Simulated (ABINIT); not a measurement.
The system is CuCl2.

```xyz
3
Lattice="4.5206 0.0000 0.0000 0.0000 4.5206 0.0000 0.0000 0.0000 4.3177" Properties=species:S:1:pos:R:3 pbc="T T T"
Cu    0.0000    0.0000    0.0000
Cl    0.0000    2.2603    0.0000
Cl    2.2603    0.0000    0.0000
```

Measurements of this composition are mostly on another form, of space group No. 12.

| Quantity | Value |
| --- | --- |
| Program | ABINIT 10.8.3 (patched build) |
| Task | relaxation of cell and atoms |
| Functional | LDA |
| Potentials or basis | PseudoDojo NC SR LDA v0.4.1 standard |
| Cutoff | 1252 eV |
| k mesh | 4 × 4 × 4 |
| Occupations | fermi-dirac, width 0.05 eV |
| Spin | no spin polarisation |

At the start: pressure -3.6 GPa; volume 29.41 Å³/atom.

Task: Where does the relaxation end?

Result: Over 13 steps the energy falls by 41.9 meV/atom and the volume is 23.53 Å³/atom (-20.0 %); space group P4/mmm (No. 123, to 0.05 Å).

The path:
| step | energy change (eV) | largest force (eV/Å) | pressure (GPa) | volume (Å³) |
| --- | --- | --- | --- | --- |
| 1 | 0.0000 | 0.0000 | -3.56 | 88.24 |
| 2 | -0.0271 | 0.0000 | -3.07 | 87.28 |
| 3 | -0.0881 | 0.0000 | 0.43 | 81.99 |
| 4 | -0.0901 | 0.0000 | -0.23 | 82.78 |
| 5 | -0.0903 | 0.0000 | -0.18 | 82.68 |
| 6 | -0.0914 | 0.0000 | 0.08 | 81.90 |
| 7 | -0.0938 | 0.0000 | 0.40 | 80.42 |
| 8 | -0.1014 | 0.0000 | 1.16 | 75.85 |
| 9 | -0.1084 | 0.0000 | 2.14 | 69.06 |
| 10 | -0.1173 | 0.0000 | 1.19 | 71.24 |
| 11 | -0.1256 | 0.0000 | 0.11 | 70.71 |
| 12 | -0.1257 | 0.0000 | 0.01 | 70.54 |
| 13 | -0.1257 | 0.0000 | 0.00 | 70.60 |

Final structure:
```
Cu Cl
1.0
     4.38531    0.00000    0.00000
     0.00000    4.38531    0.00000
     0.00000    0.00000    3.67117
Cu Cl
1 2
Cartesian
  0.0000 0.0000 0.0000
  0.0000 2.1927 0.0000
  2.1927 0.0000 0.0000
```

Caveat: the k mesh is coarse (spacing up to 0.36 Å⁻¹), so the values aren't converged; the volume moved by over 15 %; an odd number of electrons without spin polarisation forces a metal; a magnetic or distorted state may lie lower; the run has no spin polarisation.

The LDA cell relaxation behind this (3 atoms in its input) took 9 min of wall time on 4 MPI ranks of Arm Neoverse V2. Launch command: `mpirun --bind-to none -np 4 abinit run.abi > log 2>&1`. The host was shared with other jobs.
